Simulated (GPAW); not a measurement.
A run of GPAW 26.7.0 is set up as follows.

Contents of run.py:

```python
from ase.dft.bandgap import bandgap
from ase.io import read, write
from ase.units import Bohr, GPa
from gpaw import GPAW, PW
from gpaw.elf import elf_from_dft_calculation

atoms = read('POSCAR')

calc = GPAW(mode=PW(600),
            xc='PBE',
            kpts={'size': (8, 8, 8), 'gamma': True},
            occupations={'name': 'methfessel-paxton', 'order': 0, 'width': 0.019000000000000003},
            nbands=18,
            convergence={'density': 1e-05, 'energy': 1e-05},
            maxiter=150,
            txt='gpaw.txt')
atoms.calc = calc
energy = atoms.get_potential_energy()
forces = atoms.get_forces()
stress = atoms.get_stress()
calc.write('gs.gpw')
write('result.traj', atoms)
print(f'Energy: {energy:.6f} eV')
print('Forces (eV/A):')
print(forces.round(4))
print('Stress (GPa):', (stress / GPa).round(3))
print('Fermi level:', round(calc.get_fermi_level(), 4), 'eV')
print(f'Gap: {bandgap(calc)[0]:.4f} eV, direct: {bandgap(calc, direct=True)[0]:.4f} eV')

# fields on the real-space grid
write('density.cube', atoms, data=calc.get_pseudo_density() * Bohr**3)
write('potential.cube', atoms, data=calc.get_electrostatic_potential())
write('elf.cube', atoms, data=elf_from_dft_calculation(calc).data)
```

POSCAR

```
HgS
1.0
    0.0000000000      2.9258500000      2.9258500000
    2.9258500000      0.0000000000      2.9258500000
    2.9258500000      2.9258500000      0.0000000000
Hg S
1 1
Direct
    0.0000000000      0.0000000000      0.0000000000
    0.7500000000      0.7500000000      0.7500000000
```

Potentials or basis: GPAW PAW data sets (gpaw-data 1.2.1), pw.

The run is started by

```sh
$ OMP_NUM_THREADS=1 python run.py
```

Q: Estimate the band gap on the k mesh.

A: None (metal or under the smearing width).

Q: Predict the pressure.

A: 4.8 GPa.

The run has no spin-orbit coupling, so splittings on Hg are missing.

Timing: the PBE single point behind this (2 atoms in its input) took 19 s of wall time on one thread of Arm Neoverse V1. The host was shared with other jobs.
